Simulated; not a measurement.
# Comparing deformations in AlGaAs₂

Method: DFT PBEsol, scalar-relativistic, plane waves, PAW. Settings: plane waves to 420 eV, k-mesh 12×12×12 (Γ-centred), Gaussian smearing 0.05 eV. No spin polarisation. Energies are free energies at this smearing, counted from the undisturbed cell; pressure is positive in compression.

Reference structure (relaxed at this level; it needn't be the usual structure):

```
CELL_PARAMETERS angstrom
2.00427 1.15717 6.54431
-2.00427 1.15717 6.54431
0.00000 -2.31433 6.54431
ATOMIC_POSITIONS crystal
Al 0.99977 0.99977 0.99977
Ga 0.50013 0.50013 0.50013
As 0.12500 0.12500 0.12500
As 0.62509 0.62509 0.62509
```

The cell is strained by ε times a Voigt pattern (xx, yy, zz, yz, xz, xy; engineering shear) with fractional coordinates fixed. τ = (1/V0) dE/dε comes from the stress tensor. Of each scan, only the three points used here are listed.

| pattern | ε | τ (GPa) |
| --- | --- | --- |
| (0, 0, 1, 0, 0, 0) | -0.0150 | -2.74 |
| (0, 0, 1, 0, 0, 0) | 0.0000 | 0.01 |
| (0, 0, 1, 0, 0, 0) | 0.0150 | 2.38 |
| (0, 0, 0, 0, 0, 1) | -0.0300 | -1.79 |
| (0, 0, 0, 0, 0, 1) | 0.0000 | 0.00 |
| (0, 0, 0, 0, 0, 1) | 0.0150 | 0.89 |
| (1, 0, 0, 0, 0, 0) | -0.0100 | -1.59 |
| (1, 0, 0, 0, 0, 0) | 0.0000 | 0.02 |
| (1, 0, 0, 0, 0, 0) | 0.0050 | 0.78 |

Task: Which constants do the scans give, and which deformation costs least for the same size of strain tensor?

Result: The slope dτ/dε at zero (parabola through three points) is pᵀCp: (0, 0, 1, 0, 0, 0) gives C33 = 171 GPa; (0, 0, 0, 0, 0, 1) gives C66 = 60 GPa; (1, 0, 0, 0, 0, 0) gives C11 = 155 GPa. The size of the strain tensor, ε:ε, is ε² times 1.0, 0.5, 1.0. Per unit of it the stiffnesses are 171, 119, 155 GPa, so (0, 0, 0, 0, 0, 1) is the softest of these: at ε:ε = (1 %)² the quadratic term costs 0.85 meV/atom against 1.21 for the stiffest. These are clamped-ion values.

Forces appear on the atoms along this scan, and letting them relax would lower the energy and soften the response.

Timing: 24 of the runs behind this (PBEsol single point; inputs of 4 atoms) needed 8.7 to 64 s of wall time each (median 10 s), on 1 to 2 threads of AMD EPYC 9R45 (Zen 5) or Intel Xeon 6975P-C (Granite Rapids). Launch command of the longest: `dft run input.yaml --threads 1 --pin off --max-ram 2560MiB --backend cpu --events-out ev --progress --plain --runs-dir out`. The hosts were shared, so the times are rough. The program was a development build.
